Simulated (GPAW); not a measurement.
# CoO (Fm-3m) in GPAW: notebook, part 2 of 2

GPAW 26.7.0.

## Step 4: Relaxation of cell and atoms, revPBE+D4, collinear spin, ferromagnetic start

The input, run.py:

```python
from ase.calculators.mixing import SumCalculator
from ase.filters import FrechetCellFilter
from ase.io import read, write
from ase.optimize import BFGS
from dftd4.ase import DFTD4
from gpaw import GPAW, PW

atoms = read('POSCAR')
atoms.set_initial_magnetic_moments([2.0, 0.0])

calc = GPAW(mode=PW(800),
            xc='revPBE',
            kpts={'size': (11, 11, 11), 'gamma': True},
            occupations={'name': 'fermi-dirac', 'width': 0.05},
            nbands=17,
            convergence={'density': 1e-05, 'forces': 0.0001},
            maxiter=150,
            txt='gpaw.txt')
atoms.calc = SumCalculator([calc, DFTD4(method='revpbe')])
opt = BFGS(FrechetCellFilter(atoms), trajectory='relax.traj', logfile='-')
done = opt.run(fmax=0.02, steps=40)
calc.write('gs.gpw')
write('result.traj', atoms)
print('Converged:', done)
print('Cell:', atoms.cell.cellpar().round(4))
print('Volume:', round(atoms.get_volume(), 4))
print(atoms.get_scaled_positions().round(5))
```

The input, POSCAR:

```
CoO
1.0
    0.0000000000      2.1315000000      2.1315000000
    2.1315000000      0.0000000000      2.1315000000
    2.1315000000      2.1315000000      0.0000000000
Co O
1 1
Direct
    0.0000000000      0.0000000000      0.0000000000
    0.5000000000      0.5000000000      0.5000000000
```

Potentials or basis: the program's PAW data sets (release 1.2.1) made for this functional, pw.

Started as:

```bash
$ OMP_NUM_THREADS=1 python run.py
```

gpaw.txt:

```text
__  _  _
 | _ |_)|_||  |
 |__||  | ||/\| - 26.7.0

Input parameters:
  mode=PW(ecut=800.0),
  convergence={'density': 1e-05, 'forces': 0.0001},
  kpts=MonkhorstPack(size=(11, 11, 11), gamma=True),
  maxiter=150,
  nbands=17,
  occupations=Occupations(name='fermi-dirac', width=0.05),
  xc=XC(name='revPBE')

Diagonalizing LCAO Hamiltonian
Converting LCAO to pw mode

              O

       Co

Atoms  # Å, Bohr magnetons
|   | symbol |        x |        y |        z |    initial magnetic moments |
|---|--------|----------|----------|----------|-----------------------------|
| 0 |     Co | 0.000000 | 0.000000 | 0.000000 | ( 0.0000,  0.0000,  2.0000) |
| 1 |      O | 2.131500 | 2.131500 | 2.131500 | ( 0.0000,  0.0000,  0.0000) |

Unit cell  # Å
| periodic |        x |        y |        z |  lengths |    angles |
|----------|----------|----------|----------|----------|-----------|
|      yes | 0.000000 | 2.131500 | 2.131500 | 3.014396 | 60.000000 |
|      yes | 2.131500 | 0.000000 | 2.131500 | 3.014396 | 60.000000 |
|      yes | 2.131500 | 2.131500 | 0.000000 | 3.014396 | 60.000000 |

Number of symmetries: 48
Symmetry operations  # r_c * U_cc + t_c -> r_c
|    | kind |            matrix            |
|----|------|------------------------------|
|  0 |  σ   |  1, 0, 0,  1, 0,-1,  1,-1, 0 |
|  1 |  C2  |  1, 0, 0,  1,-1, 0,  1, 0,-1 |
|  2 |  E   |  1, 0, 0,  0, 1, 0,  0, 0, 1 |
|  3 |  σ   |  1, 0, 0,  0, 0, 1,  0, 1, 0 |
|  4 |  C4  |  1, 0,-1,  1, 0, 0,  1,-1, 0 |
|  5 |  S6  |  1, 0,-1,  1,-1, 0,  1, 0, 0 |
[... 247 lines left out ...]
| -0.019430 | -0.000000 |  0.000000 |
| -0.000000 | -0.019430 | -0.000000 |
|  0.000000 | -0.000000 | -0.019430 |

Forces  # eV/Ang
|       x |        y |        z |
|---------|----------|----------|
| 0.00000 | -0.00000 | -0.00000 |  # Co   0
| 0.00000 |  0.00000 |  0.00000 |  # O    1

Diagonalizing LCAO Hamiltonian
Converting LCAO to pw mode

              O

       Co

Atoms  # Å, Bohr magnetons
|   | symbol |        x |         y |         z |    initial magnetic moments |
|---|--------|----------|-----------|-----------|-----------------------------|
| 0 |     Co | 0.000000 | -0.000000 | -0.000000 | ( 0.0000,  0.0000,  2.5491) |
| 1 |      O | 2.128522 |  2.128522 |  2.128522 | ( 0.0000,  0.0000,  0.2361) |

Unit cell  # Å
| periodic |        x |        y |        z |  lengths |    angles |
|----------|----------|----------|----------|----------|-----------|
|      yes | 0.000022 | 2.128511 | 2.128511 | 3.010169 | 59.999307 |
|      yes | 2.128511 | 0.000022 | 2.128511 | 3.010169 | 59.999307 |
|      yes | 2.128511 | 2.128511 | 0.000022 | 3.010169 | 59.999307 |
[... 226 lines left out ...]
Forces  # eV/Ang
|        x |        y |        z |
|----------|----------|----------|
| -0.00000 | -0.00000 | -0.00000 |  # Co   0
| -0.00000 | -0.00000 | -0.00000 |  # O    1

Interpolating wave functions to new cell

              O

       Co

Atoms  # Å, Bohr magnetons
|   | symbol |        x |         y |        z |    initial magnetic moments |
|---|--------|----------|-----------|----------|-----------------------------|
| 0 |     Co | 0.000000 | -0.000000 | 0.000000 | ( 0.0000,  0.0000,  2.5439) |
| 1 |      O | 2.117886 |  2.117886 | 2.117886 | ( 0.0000,  0.0000,  0.2350) |

Unit cell  # Å
| periodic |        x |        y |        z |  lengths |    angles |
|----------|----------|----------|----------|----------|-----------|
|      yes | 0.000125 | 2.117824 | 2.117824 | 2.995055 | 59.996104 |
|      yes | 2.117824 | 0.000125 | 2.117824 | 2.995055 | 59.996104 |
|      yes | 2.117824 | 2.117824 | 0.000125 | 2.995055 | 59.996104 |
[... 224 lines left out ...]
Forces  # eV/Ang
|        x |        y |        z |
|----------|----------|----------|
|  0.00000 | -0.00000 | -0.00000 |  # Co   0
| -0.00000 | -0.00000 |  0.00000 |  # O    1

# Writing to gs.gpw (mode='')
```

Results:

```
Free energy                            : -14.8381 eV
Relaxed volume                         : 9.50 Å³/atom
Relaxed cell                           : a = 2.995 Å, b = 2.995 Å, c = 2.995 Å, α = 60.00°, β = 60.00°, γ = 60.00°
Space group after relaxing (to 0.05 Å) : Fm-3m (No. 225)
Energy gained by relaxing              : 1.4 meV/atom
Ionic steps                            : 3
Pressure after relaxing                : 0.0 GPa
Band gap on the k mesh                 : none (metal or under the smearing width)
Net moment                             : 2.91 μB per cell
Site moments                           : Co +2.52; O +0.23 μB
Dispersion energy per atom             : -0.539 eV
```

Step by step:
| step | energy change (eV) | largest force (eV/Å) | pressure (GPa) | volume (Å³) |
| --- | --- | --- | --- | --- |
| 1 | 0.0000 | 0.0000 | -3.26 | 19.37 |
| 2 | -0.0013 | 0.0000 | -2.56 | 19.29 |
| 3 | -0.0029 | 0.0000 | 0.01 | 19.00 |

Final structure:
```
Co O
1.0
     0.00012    2.11782    2.11782
     2.11782    0.00012    2.11782
     2.11782    2.11782    0.00012
Co O
1 1
Direct
  0.00000 0.00000 0.00000
  0.50000 0.50000 0.50000
```

Caveat: each step starts from the last one's moments, so a moment once lost doesn't come back; the real-space grid changes only in steps as the cell moves; a cell with one magnetic atom can't hold antiferromagnetic order, which such compounds often take; semilocal functionals often make such compounds metallic where correlation or magnetic order opens a gap, which also shifts bond lengths; pairwise dispersion overbinds metals, which lowers pressure and volume. With open d or f shells a metallic result of revPBE can be an artefact of self-interaction; +U or a hybrid may open a gap.

## Step 5: Summary

| level | cell | optimizer | fmax | max steps | target pressure | gap on the mesh (eV) | pressure (GPa) | moment (μB) |
| --- | --- | --- | --- | --- | --- | --- | --- | --- |
| RPBE+D4 | relaxed to 10 GPa | FIRE | 0.01 eV/Å | 100 | 10 GPa | none | 9.9 | 2.80 |
| revPBE+D3(BJ) | relaxed to 5 GPa | BFGS | 0.01 eV/Å | 100 | 5 GPa | none | 4.9 | 2.94 |
| revPBE+D4 | relaxed | BFGS | 0.02 eV/Å | 40 | - | none | 0.0 | 2.91 |

Alike in all rows: task relaxation of cell and atoms; potentials or basis the program's PAW data sets (release 1.2.1) made for this functional, pw; spin collinear, ferromagnetic start; k mesh 11 × 11 × 11; cutoff (eV) 800; smearing fermi-dirac 0.05 eV.

Caveats: each step starts from the last one's moments, so a moment once lost doesn't come back; the real-space grid changes only in steps as the cell moves; a cell with one magnetic atom can't hold antiferromagnetic order, which such compounds often take; semilocal functionals often make such compounds metallic where correlation or magnetic order opens a gap, which also shifts bond lengths; pairwise dispersion overbinds metals, which lowers pressure and volume.

Total energies depend on the potentials used, so only differences within one code and one set of settings carry meaning.
